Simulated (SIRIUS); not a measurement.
# NaFeO2 (R-3m) in SIRIUS: reference runs

How does NaFeO2 come out in PBEsol? The cell is run as given.

Program: SIRIUS 7.12.0. These are calculated values, not measurements. Logs are shortened: lines on timing, memory, paths and dates and some standing lists are left out, and cuts for length are marked. The log counts tension as positive stress, the text compression.

## (1) The structure

The structure is trigonal, space group R-3m (No. 166). The conventional cell has a = 3.018 Å, b = 3.018 Å, c = 16.011 Å, α = 90.00°, β = 90.00°, γ = 120.00°. Fe (site symmetry -3m) has 6 O at 2.06 Å as nearest neighbours. Na (site symmetry -3m) has 6 O at 2.35 Å as nearest neighbours. Around O (site symmetry 3m) lie 3 Fe at 2.06 Å and 3 Na at 2.35 Å.

The cell is a database's computed one.

## (2) Single point, PBEsol, collinear spin, ferromagnetic start

The input, sirius.json:

```json
{
  "control": {
    "processing_unit": "cpu",
    "verbosity": 2,
    "num_bands_to_print": 28,
    "print_forces": true,
    "print_stress": true
  },
  "parameters": {
    "electronic_structure_method": "pseudopotential",
    "xc_functionals": ["XC_GGA_X_PBE_SOL", "XC_GGA_C_PBE_SOL"],
    "gk_cutoff": 9.5,
    "pw_cutoff": 19.0,
    "ngridk": [10, 10, 10],
    "shiftk": [0, 0, 0],
    "smearing": "fermi_dirac",
    "smearing_width": 0.0018374661,
    "num_bands": 28,
    "num_mag_dims": 1,
    "num_dft_iter": 100,
    "energy_tol": 1e-08,
    "density_tol": 1e-06
  },
  "iterative_solver": {
    "type": "davidson",
    "min_tolerance": 1e-10
  },
  "mixer": {
    "type": "anderson",
    "beta": 0.5,
    "max_history": 8
  },
  "settings": {
    "tol_ne": 1e-10,
    "pseudo_grid_cutoff": 6.5,
    "smooth_initial_mag": true
  },
  "unit_cell": {
    "lattice_vectors": [
      [2.851602381034, 1.646373402236, 10.085571727272],
      [-2.851602381034, 1.646373402236, 10.085571727272],
      [0.0, -3.29274680466, 10.085571727272]
    ],
    "atom_coordinate_units": "lattice",
    "atom_types": ["Fe", "Na", "O"],
    "atom_files": {
      "Na": "Na.json",
      "O": "O.json",
      "Fe": "Fe.json"
    },
    "atoms": {
      "Fe": [
        [0.5, 0.5, 0.5, 0.0, 0.0, 3.0]
      ],
      "Na": [
        [0.0, 0.0, 0.0, 0.0, 0.0, 0.0]
      ],
      "O": [
        [0.23486116, 0.23486116, 0.23486116, 0.0, 0.0, 0.0],
        [0.76513884, 0.76513884, 0.76513884, 0.0, 0.0, 0.0]
      ]
    }
  }
}
```

Potentials or basis: PseudoDojo 0.4.1 PBEsol standard (scalar relativistic).

Started as:

```bash
$ upf_to_json Na.upf
$ upf_to_json O.upf
$ upf_to_json Fe.upf
$ OMP_NUM_THREADS=4 sirius.scf --input=sirius.json --output=out.json --task=0
```

Output:

```text
[info] SIRIUS version : 7.12.0
[info] number of MPI ranks           : 1
[info] MPI grid                      : 1 1
[info] maximum number of OMP threads : 4
[fft] FFT context for density and potential
[fft] =====================================
[fft]   comm size                             : 1
[fft]   plane wave cutoff                     : 19
[fft]   grid size                             : 72 72 72   total : 373248
[fft]   grid limits                           : -35 36   -35 36   -35 36
[fft]   number of G-vectors within the cutoff : 16444
[fft]   local number of G-vectors             : 16444
[fft]   number of G-shells                    : 3111
[fft] FFT context for coarse grid
[fft] =====================================
[fft]   comm size                             : 1
[fft]   plane wave cutoff                     : 19
[fft]   grid size                             : 72 72 72   total : 373248
[fft]   grid limits                           : -35 36   -35 36   -35 36
[fft]   number of G-vectors within the cutoff : 16444
[fft]   local number of G-vectors             : 16444
[fft]   number of G-shells                    : 3111
[unit cell] lattice vectors
[unit cell]   a1 :       2.8516023810      1.6463734022     10.0855717273
[unit cell]   a2 :      -2.8516023810      1.6463734022     10.0855717273
[unit cell]   a3 :       0.0000000000     -3.2927468047     10.0855717273
[unit cell] reciprocal lattice vectors
[unit cell]   b1 :       1.1016937966      0.6360632100      0.2076625063
[unit cell]   b2 :      -1.1016937966      0.6360632100      0.2076625063
[unit cell]   b3 :       0.0000000000     -1.2721264201      0.2076625063
[unit cell] unit cell volume :       284.09859290 [a.u.^3]
[unit cell] 1/sqrt(omega)    :         0.05932879
[unit cell] MT volume        :         0.00000000 ( 0.00%)
[unit cell] IT volume        :       284.09859290 (100.00%)
[unit cell] number of atom types : 3
[unit cell] type id : 0 symbol : Fe mt_radius :  14.250000 num_atoms : 1
[unit cell] type id : 1 symbol : Na mt_radius :  20.150000 num_atoms : 1
[unit cell] type id : 2 symbol :  O mt_radius :   9.350000 num_atoms : 2
[unit cell] total number of atoms : 4
[unit cell] number of symmetry classes : 3
[unit cell] number of PAW atoms : 0
[unit cell] atom id  type id  class id             position                      vector_field
[unit cell] ------------------------------------------------------------------------------------------
[unit cell]      0        0        0      0.50000   0.50000   0.50000      0.00000   0.00000   3.00000
[unit cell]      1        1        1      0.00000   0.00000   0.00000      0.00000   0.00000   0.00000
[unit cell]      2        2        2      0.23486   0.23486   0.23486      0.00000   0.00000   0.00000
[unit cell]      3        2        2      0.76514   0.76514   0.76514      0.00000   0.00000   0.00000
[unit cell] atom id         position (Cartesian, a.u.)
[unit cell] ---------------------------------------------
[unit cell]      0       0.000000   -0.000000   15.128358
[unit cell]      1       0.000000    0.000000    0.000000
[unit cell]      2       0.000000   -0.000000    7.106127
[unit cell]      3       0.000000   -0.000000   23.150588
[unit cell] class id : 0 atom id : 0
[unit cell] class id : 1 atom id : 1
[unit cell] class id : 2 atom id : 2 3
[unit cell] minimum bond length:     3.885815
[unit cell] total number of pseudo wave-functions: 23
[sym] space group number   : 166
[sym] international symbol : R-3m
[sym] Hall symbol          : -R 3 2"
[sym] space group transformation matrix :
[sym]   0.6667 -0.3333 -0.3333
[sym]   0.3333  0.3333 -0.6667
[sym]   0.3333  0.3333  0.3333
[... 398 lines left out ...]
[diagonalize]            -2.813699   -1.567713   -1.566558   -1.566162   -1.500526   -0.478037   -0.475966   -0.473894   -0.313538   -0.284141    0.173051    0.177891    0.209956    0.245614    0.266785    0.269079    0.359984    0.362615    0.384347    0.421797    0.441268    0.582633    0.601878    0.720402    0.827309    0.885055    0.929606    0.967326
[diagonalize] ik:  115   -2.975572   -1.735899   -1.734615   -1.734615   -1.501074   -0.480424   -0.473621   -0.473621   -0.344440   -0.310858    0.111498    0.126424    0.126424    0.191530    0.191530    0.217044    0.248238    0.266370    0.266370    0.346700    0.346700    0.530349    0.537824    0.665869    0.866954    0.906059    0.906059    1.030593
[diagonalize]            -2.813748   -1.567800   -1.566013   -1.566013   -1.500753   -0.479324   -0.473332   -0.473332   -0.321660   -0.287085    0.164865    0.206616    0.206616    0.236960    0.290936    0.290936    0.352220    0.352220    0.377115    0.446959    0.446959    0.554066    0.561773    0.681082    0.894636    0.932614    0.932614    1.056480
[find] Charges and magnetic moments
[find] --------------------------------------------------------------------------------
[find] atom                moment                |moment|
[find] --------------------------------------------------------------------------------
[find]    0 [  0.00000,   0.00000,   3.66303]    3.663028
[find]    1 [  0.00000,   0.00000,   0.00855]    0.008554
[find]    2 [  0.00000,   0.00000,   0.35139]    0.351387
[... 9 lines left out ...]
[find] <rho|V^{H}>                    :     128.32190564
[find] one-electron contribution      :    -111.55437528 (Ha),    -223.10875056 (Ry)
[find] hartree contribution           :      64.16095282
[find] xc contribution                :     -32.68017933
[find] ewald contribution             :    -123.79003565
[find] PAW contribution               :       0.00000000
[find] smearing (-TS)                 :      -0.00036170
[find] SCF correction                 :       0.00000004
[find] Total energy                   :    -203.86363740 (Ha),    -407.72727479 (Ry)
[find] Free energy (E-TS)             :    -203.86399909 (Ha),    -407.72799818 (Ry)
[find] band gap (eV)                  :       0.00000000
[find] Efermi                         :       0.34529509
[find] iteration : 17, RMS (target) : 7.7636e-07 (1.0000e-06) , energy difference (target) : 5.2512e-09 (1.0000e-08)
[find] bands are converged : true
[find] iterative solver converged : false
[find] converged after 18 SCF iterations!
[find] Charges and magnetic moments
[find] --------------------------------------------------------------------------------
[find] atom                moment                |moment|
[find] --------------------------------------------------------------------------------
[find]    0 [  0.00000,   0.00000,   3.66303]    3.663028
[find]    1 [  0.00000,   0.00000,   0.00855]    0.008554
[find]    2 [  0.00000,   0.00000,   0.35139]    0.351387
[find]    3 [  0.00000,   0.00000,   0.36084]    0.360836
[find] total charge          : 37.000000
[find] total moment          : [  0.00000,   0.00000,   4.91553], magnitude : 4.915535
[find] Energy
[find] --------------------------------------------------------------------------------
[find] valence_eval_sum               :     -19.18380395
[find] <rho|V^{XC}>                   :     -35.58633408
[find] <rho|E^{XC}>                   :     -32.68017933
[find] <mag|B^{XC}>                   :      -0.36500023
[find] <rho|V^{H}>                    :     128.32190564
[find] one-electron contribution      :    -111.55437528 (Ha),    -223.10875056 (Ry)
[find] hartree contribution           :      64.16095282
[find] xc contribution                :     -32.68017933
[find] ewald contribution             :    -123.79003565
[find] PAW contribution               :       0.00000000
[find] smearing (-TS)                 :      -0.00036170
[find] SCF correction                 :       0.00000004
[find] Total energy                   :    -203.86363740 (Ha),    -407.72727479 (Ry)
[find] Free energy (E-TS)             :    -203.86399909 (Ha),    -407.72799818 (Ry)
[find] band gap (eV)                  :       0.00000000
[find] Efermi                         :       0.34529509
[ground_state] === stress tensor components [kbar] ===
[ground_state] === stress_kin ===
[ground_state] -74057.258174    0.000000    0.000000
[ground_state]     0.000000-74057.258175   -0.000000
[ground_state]     0.000000   -0.000000-74280.376953
[ground_state] === stress_har ===
[ground_state] -28604.396639    0.000000   -0.000000
[ground_state]     0.000000-28604.396640   -0.000000
[ground_state]    -0.000000   -0.000000-9235.751102
[ground_state] === stress_ewald ===
[ground_state] 34674.265408    0.000000    0.000000
[ground_state]     0.00000034674.265408    0.000000
[ground_state]     0.000000    0.00000058847.391404
[ground_state] === stress_vloc ===
[ground_state] 36537.633693    0.000000    0.000000
[ground_state]     0.00000036537.633693    0.000000
[ground_state]     0.000000    0.000000-6872.098091
[ground_state] === stress_xc ===
[ground_state]  3625.439197    0.000000    0.000000
[ground_state]     0.000000 3625.439198    0.000000
[ground_state]     0.000000    0.000000 3627.456854
[ground_state] === stress_core ===
[ground_state]  6442.892726    0.000000    0.000000
[ground_state]     0.000000 6442.892726    0.000000
[ground_state]     0.000000    0.000000 6443.675039
[ground_state] === stress_nonloc ===
[ground_state] 21389.391733    0.000000    0.000000
[ground_state]     0.00000021389.391733    0.000000
[ground_state]     0.000000    0.00000021467.355069
[ground_state] === stress_us_nl ===
[ground_state] 21389.391733    0.000000    0.000000
[ground_state]     0.00000021389.391733    0.000000
[ground_state]     0.000000    0.00000021467.355069
[ground_state] === stress_total ===
[ground_state]     7.967944    0.000000    0.000000
[ground_state]     0.000000    7.967944    0.000000
[ground_state]     0.000000    0.000000   -2.347780
[ground_state] ==== total Forces in Ha/bohr =====
[ground_state] atom:    0, force:       0.0000000      0.0000000      0.0000000
[ground_state] atom:    1, force:       0.0000000      0.0000000      0.0000000
[ground_state] atom:    2, force:       0.0000000      0.0000000     -0.0018091
[ground_state] atom:    3, force:      -0.0000000     -0.0000000      0.0018091
[ground_state] ==== ultrasoft contribution from Qij =====
[ground_state] atom:    0, force:       0.0000000      0.0000000      0.0000000
[ground_state] atom:    1, force:       0.0000000      0.0000000      0.0000000
[ground_state] atom:    2, force:       0.0000000      0.0000000      0.0000000
[ground_state] atom:    3, force:       0.0000000      0.0000000      0.0000000
[ground_state] ==== non-local contribution from Beta-projector =====
[ground_state] atom:    0, force:       0.0000000      0.0000000      0.0000000
[ground_state] atom:    1, force:       0.0000000      0.0000000      0.0000000
[ground_state] atom:    2, force:       0.0000000      0.0000000     -0.2033208
[ground_state] atom:    3, force:       0.0000000     -0.0000000      0.2033208
[ground_state] ==== contribution from local potential =====
[ground_state] atom:    0, force:       0.0000000      0.0000000      0.0000000
[ground_state] atom:    1, force:       0.0000000      0.0000000      0.0000000
[ground_state] atom:    2, force:       0.0000000      0.0000000     -5.9145454
[ground_state] atom:    3, force:      -0.0000000     -0.0000000      5.9145454
[ground_state] ==== contribution from core density =====
[ground_state] atom:    0, force:       0.0000000      0.0000000      0.0000000
[ground_state] atom:    1, force:       0.0000000      0.0000000      0.0000000
[ground_state] atom:    2, force:      -0.0000000     -0.0000000      0.0056118
[ground_state] atom:    3, force:       0.0000000      0.0000000     -0.0056118
[ground_state] ==== Ewald forces from ions =====
[ground_state] atom:    0, force:       0.0000000      0.0000000      0.0000000
[ground_state] atom:    1, force:       0.0000000      0.0000000      0.0000000
[ground_state] atom:    2, force:       0.0000000     -0.0000000      6.1104451
[ground_state] atom:    3, force:       0.0000000      0.0000000     -6.1104451
[~DFT_ground_state] local op. applied: 241834
[~DFT_ground_state] evp. work count: 34678.7
[~DFT_ground_state] number of iterative solver steps: 9184
```

Wall time 14 min (4 threads of Intel Xeon Platinum 8259CL at 2.50GHz (Skylake/Cascade Lake), shared host); peak memory 1.7 GiB.

Results:

```yaml
Free_energy: -5547.4220 eV
Pressure: -0.5 GPa
Largest_force: 0.093 eV/Å
Band_gap_on_the_k_mesh: none (metal or under the smearing width)
Net_moment: 4.92 μB per cell
Absolute_moment: 4.92 μB per cell
```

Forces on the atoms (eV/Å):
```
Fe   0.000  0.000  0.000
Na   0.000  0.000  0.000
O    0.000  0.000 -0.093
O    0.000  0.000  0.093
```

Caveat: a cell with one magnetic atom can't hold antiferromagnetic order, which such compounds often take; semilocal functionals often make such compounds metallic where correlation or magnetic order opens a gap, which also shifts bond lengths. With open d or f shells a metallic result of PBEsol can be an artefact of self-interaction; +U or a hybrid may open a gap.
